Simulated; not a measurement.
Crystal: CoH.

```xyz
2
Lattice="0.0000 1.8430 1.8430 1.8430 0.0000 1.8430 1.8430 1.8430 0.0000" Properties=species:S:1:pos:R:3 pbc="T T T"
Co    0.0000    0.0000    0.0000
H     1.8430    1.8430    1.8430
```

The cell comes from a database or a generator and needn't be the stable form of this composition.

Alike in all runs: program unnamed; functional PBE; potentials or basis built-in PAW; cutoff 420 eV (not typed: the program's choice for these potentials); k mesh 12 × 12 × 12; occupations fermi-dirac, width 0.05 eV.

Starts and where they ended:

```csv
start,free energy over the lowest (meV/atom),net moment (μB),site or absolute moments (μB),gap
"collinear spin, random start of up to 1.69 μB",0.0,-1.17,Co -1.16; H +0.02,none (metal or under the smearing width)
"collinear spin, ferromagnetic start of up to 2 μB",0.0,1.17,Co +1.16; H -0.02,none (metal or under the smearing width)
no spin polarisation,71.4,-,-,none (metal or under the smearing width)
```

Allowing spin polarisation gains 71 meV/atom. A still lower state may exist.

Time and hardware: 3 timed runs behind this (PBE single point; inputs of 2 atoms) took 0.51 to 1.4 s of wall time each, on 2 threads of Arm Neoverse V2. The hosts were shared with other jobs. The program was a development build.
